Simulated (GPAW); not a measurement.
# TaW (P1) in GPAW: reference runs

How does TaW come out in PBE? The cell is run as given.

All numbers are computed with GPAW 26.7.0; they aren't measurements. Logs are shortened: lines on timing, memory, paths and dates and some standing lists are left out, and cuts for length are marked. The log counts tension as positive stress, the text compression.

## (1) The cell of the first run

The typed cell holds 2 atoms: a = 2.816 Å, b = 2.816 Å, c = 4.521 Å, α = 90.00°, β = 90.00°, γ = 110.04°.

The cell comes from a database or a generator and needn't be the stable form of this composition.

## (2) Single point, PBE (all atoms moved at random, sigma 0.4 Å a component)

run.py

```python
from ase import Atoms
from ase.dft.bandgap import bandgap
from ase.io import write
from ase.units import Bohr, GPa
from gpaw import GPAW, PW
from gpaw.elf import elf_from_dft_calculation

atoms = Atoms(['Ta', 'W'],
              cell=[[1.61412879, -2.3070255, 0.0],
                    [1.61412879, 2.3070255, 0.0],
                    [0.0, 0.0, 4.52139841]],
              scaled_positions=[[0.08493109, 0.98340738, 0.99255151],
                                [0.41506891, 0.51659262, 0.50744849]],
              pbc=True)

calc = GPAW(mode=PW(600),
            xc='PBE',
            kpts={'size': (10, 10, 6), 'gamma': True},
            occupations={'name': 'fermi-dirac', 'width': 0.05},
            nbands=26,
            convergence={'density': 1e-05, 'energy': 1e-05},
            maxiter=150,
            txt='gpaw.txt')
atoms.calc = calc
energy = atoms.get_potential_energy()
forces = atoms.get_forces()
stress = atoms.get_stress()
calc.write('gs.gpw')
write('result.traj', atoms)
print(f'Energy: {energy:.6f} eV')
print('Forces (eV/A):')
print(forces.round(4))
print('Stress (GPa):', (stress / GPa).round(3))
print('Fermi level:', round(calc.get_fermi_level(), 4), 'eV')
print(f'Gap: {bandgap(calc)[0]:.4f} eV, direct: {bandgap(calc, direct=True)[0]:.4f} eV')

# fields on the real-space grid
write('density.cube', atoms, data=calc.get_pseudo_density() * Bohr**3)
write('potential.cube', atoms, data=calc.get_electrostatic_potential())
write('elf.cube', atoms, data=elf_from_dft_calculation(calc).data)
```

Potentials or basis: GPAW PAW data sets (gpaw-data 1.2.1), pw.

The run is started by

```bash
OMP_NUM_THREADS=1 python run.py
```

gpaw.txt:

```text
__  _  _
 | _ |_)|_||  |
 |__||  | ||/\| - 26.7.0

Input parameters:
  mode=PW(ecut=600.0),
  convergence={'density': 1e-05, 'energy': 1e-05},
  kpts=MonkhorstPack(size=(10, 10, 6), gamma=True),
  maxiter=150,
  nbands=26,
  occupations=Occupations(name='fermi-dirac', width=0.05),
  xc=XC(name='PBE')

Diagonalizing LCAO Hamiltonian
Converting LCAO to pw mode

         Ta

       W

Atoms  # Å, Bohr magnetons
|   | symbol |        x |        y |        z |    initial magnetic moments |
|---|--------|----------|----------|----------|-----------------------------|
| 0 |     Ta | 1.724436 | 2.072808 | 4.487721 | ( 0.0000,  0.0000,  0.0000) |
| 1 |      W | 1.503822 | 0.234218 | 2.294377 | ( 0.0000,  0.0000,  0.0000) |

Unit cell  # Å
| periodic |        x |         y |        z |  lengths |     angles |
|----------|----------|-----------|----------|----------|------------|
|      yes | 1.614129 | -2.307025 | 0.000000 | 2.815631 |  90.000000 |
|      yes | 1.614129 |  2.307025 | 0.000000 | 2.815631 |  90.000000 |
|      yes | 0.000000 |  0.000000 | 4.521398 | 4.521398 | 110.042268 |

Number of symmetries: 1
Symmetry operations  # r_c * U_cc + t_c -> r_c
|   | kind |            matrix            |
|---|------|------------------------------|
| 0 |  E   |  1, 0, 0,  0, 1, 0,  0, 0, 1 |

BZ-sampling:
  Number of BZ points: 600
  Number of IBZ points: 304

  Monkhorst-Pack size: [10, 10, 6]
  Monkhorst-Pack shift: [0.05, 0.05, 0.08333333333333333]

K-points  # in reciprocal-cell coordinates
|     |                                coordinates |     weight |
|-----|--------------------------------------------|------------|
|   0 | (  0.00000000,   0.00000000,   0.00000000) | 0.00166667 |
|   1 | (  0.00000000,   0.00000000,   0.16666667) | 0.00333333 |
|   2 | (  0.00000000,   0.00000000,   0.33333333) | 0.00333333 |
|   3 | (  0.00000000,   0.00000000,   0.50000000) | 0.00166667 |
|   4 | (  0.00000000,   0.10000000,  -0.33333333) | 0.00333333 |
|   5 | (  0.00000000,   0.10000000,  -0.16666667) | 0.00333333 |
|   6 | (  0.00000000,   0.10000000,   0.00000000) | 0.00333333 |
|   7 | (  0.00000000,   0.10000000,   0.16666667) | 0.00333333 |
|   8 | (  0.00000000,   0.10000000,   0.33333333) | 0.00333333 |
|   9 | (  0.00000000,   0.10000000,   0.50000000) | 0.00333333 |
| ... |                                            |            |
| 303 | (  0.50000000,   0.50000000,   0.50000000) | 0.00166667 |

Plane wave coefficients: 1138
Cutoff: 600.0 eV

Spin-components: 1 (collinear spins)
Bands:           26
Projectors:      12
Spin-degeneracy: 2
Datatype:        complex128

Parallelization:
  kpt:    1
  domain: 1
  band:   1

Density:
  Valence electrons: 27.0
  Components: 1
  Grid points: [16 16 27]
  Charge: 0.0  # |e|

Potential:
  Grid points: [16 16 27]

species:
  Ta:
    name:    Tantalum
    Z:       73.0
    valence: 13
    core:    60
    charge:  0.0  # [|e|]
    compensation charges:
      type: gauss
      rc: 0.42  # [Å]
      lmax: 2
    cutoffs:
      filter: 2.36  # [Å]
      core: 3.45  # [Å]
    projectors
    | kind |    occ | energy [eV] | rcut [Å] |
    |------|--------|-------------|----------|
    |   5s |  2.000 |     -72.790 |    1.365 |
    |   6s |  2.000 |      -5.429 |    1.365 |
    |   5p |  6.000 |     -39.427 |    1.349 |
    |   6p |  0.000 |      -1.396 |    1.349 |
    |   5d |  3.000 |      -3.603 |    1.307 |
    |    d |        |      23.609 |    1.307 |

    Using partial waves for Ta as LCAO basis

  W:
    name:    Tungsten
    Z:       74.0
    valence: 14
    core:    60
    charge:  0.0  # [|e|]
    compensation charges:
      type: gauss
      rc: 0.40  # [Å]
      lmax: 2
    cutoffs:
      filter: 2.36  # [Å]
      core: 3.02  # [Å]
    projectors
    | kind |    occ | energy [eV] | rcut [Å] |
    |------|--------|-------------|----------|
    |   5s |  2.000 |     -78.830 |    1.344 |
    |   6s |  2.000 |      -5.697 |    1.344 |
    |   5p |  6.000 |     -43.233 |    1.355 |
    |   6p |  0.000 |      -1.367 |    1.355 |
    |   5d |  4.000 |      -4.494 |    1.228 |
    |    d |        |      22.717 |    1.228 |

    Using partial waves for W as LCAO basis

Reference energy: -862944.113056  # eV

eigensolver:
  PPCG
  Converge bands: occupied
  niter=2

density mixing:
  MSR1-Mixer
  Pratt-step length: 0.05
  Maximum mixing coefficient: 0.75
  Old densities: 10
  SVD Regularization: 0.005
  Good broyden scale: 1.0
  Trust region scale: 1.0
  Backstep threshold: 4.0
  History deletion threshold: 6.0
  Fourier metric: weight=20.0, sigma=0.015

occupation numbers:
  Fermi-Dirac:
    width: 0.0500  # eV

poisson solver:
  ecut: 4800.0  # eV

xc functional:
  name: PBE with 2 nearest neighbor stencil

convergence criteria:
- Maximum integral of absolute [dens]ity change: 1e-05 electrons / valence electron
- Maximum [total energy] change in last 3 cyles: 1e-05 eV / valence electron
- Maximum integral of absolute [eigenst]ate change: 4e-08 eV^2 / valence electron
maximum number of iterations: 150

SCF iterations
|iter     | |      energy | eigst |  dens |
|---------|-|-------------|-------|-------|
|iter:   1| |  -21.168222 | -0.06 |       |
|iter:   2| |  -21.102341 | -2.96 | -1.27 |
|iter:   3| |  -20.959374 | -1.81 | -1.30 |
|iter:   4| |  -20.874095 | -2.42 | -1.52 |
|iter:   5| |  -20.825951 | -3.28 | -1.73 |
|iter:   6| |  -20.828937 | -4.19 | -2.31 |
|iter:   7| |  -20.829003 | -5.36 | -3.11 |
|iter:   8| |  -20.829002c| -6.57 | -3.77 |
|iter:   9| |  -20.829003c| -7.33 | -4.11 |
|iter:  10| |  -20.829003c| -7.53c| -4.68 |
|iter:  11| |  -20.829003c| -8.32c| -5.37c|

Converged in 11 steps
Energy contributions relative to reference atoms: (reference = -862944.113056)

Energy contributions:
  Kinetic:          20.912110
  Coulomb:         -21.649488
  Zero:             -0.265757
  External:          0.000000
  Xc:              -19.818391
  Entropy:          -0.014955
  Spinorbit:         0.000000
  ----------------------------
  Free energy:     -20.836480
  Extrapolated:    -20.829003

dipole moment: (0.659761, 15.141855, 15.625925)  # |e|*Ang

Fermi level: 13.190
Eigenvalues  # (at kpt = [0.000, 0.000, 0.000])
| band index |      eig [eV] | occ [0-2] |
|------------|---------------|-----------|
|          0 |       -60.236 |     2.000 |
|        ... |               |           |
|          4 |       -24.281 |     2.000 |
|          5 |       -20.653 |     2.000 |
|          6 |       -20.294 |     2.000 |
|          7 |       -20.083 |     2.000 |
|          8 |         4.523 |     2.000 |
|          9 |         7.990 |     2.000 |
[... 8 lines left out ...]
|         18 |        17.496 |     0.000 |
|         19 |        19.405 |     0.000 |
|        ... |               |           |
|         25 |        31.402 |     0.000 |

No gap
No difference between direct/indirect transitions

Forces  # eV/Ang
|        x |        y |        z |
|----------|----------|----------|
| -1.06296 |  1.59775 |  1.02236 |  # Ta   0
|  1.06298 | -1.59776 | -1.02237 |  # W    1

Stress tensor  # eV/Ang^3
|         x |         y |         z |
|-----------|-----------|-----------|
| -0.047178 | -0.027044 |  0.002243 |
| -0.027044 |  0.007013 | -0.011133 |
|  0.002243 | -0.011133 | -0.127970 |

# Writing to gs.gpw (mode='')
```

stdout:

```text
Energy: -20.829003 eV
Forces (eV/A):
[[-1.063   1.5977  1.0224]
 [ 1.063  -1.5978 -1.0224]]
Stress (GPa): [ -7.559   1.124 -20.503  -1.784   0.359  -4.333]
Fermi level: 13.19 eV
Gap: 0.0000 eV, direct: 0.0000 eV
```

It took 2.5 min on 1 thread of Arm Neoverse V1, shared host; peak memory 0.35 GiB.

Results:

* Free energy: -20.8365 eV
* Pressure: 9.0 GPa
* Largest force: 2.174 eV/Å
* Band gap on the k mesh: none (metal or under the smearing width)

Forces in eV/Å, atoms in the order of the input:
```
Ta  -1.063  1.598  1.022
W    1.063 -1.598 -1.022
```

Stress tensor (GPa, compression positive):
```
 7.56  4.33 -0.36
 4.33 -1.12  1.78
-0.36  1.78 20.50
```

Caveat: forces of over 1 eV/Å show positions far from the minimum, so gaps and moduli don't describe the material at rest.
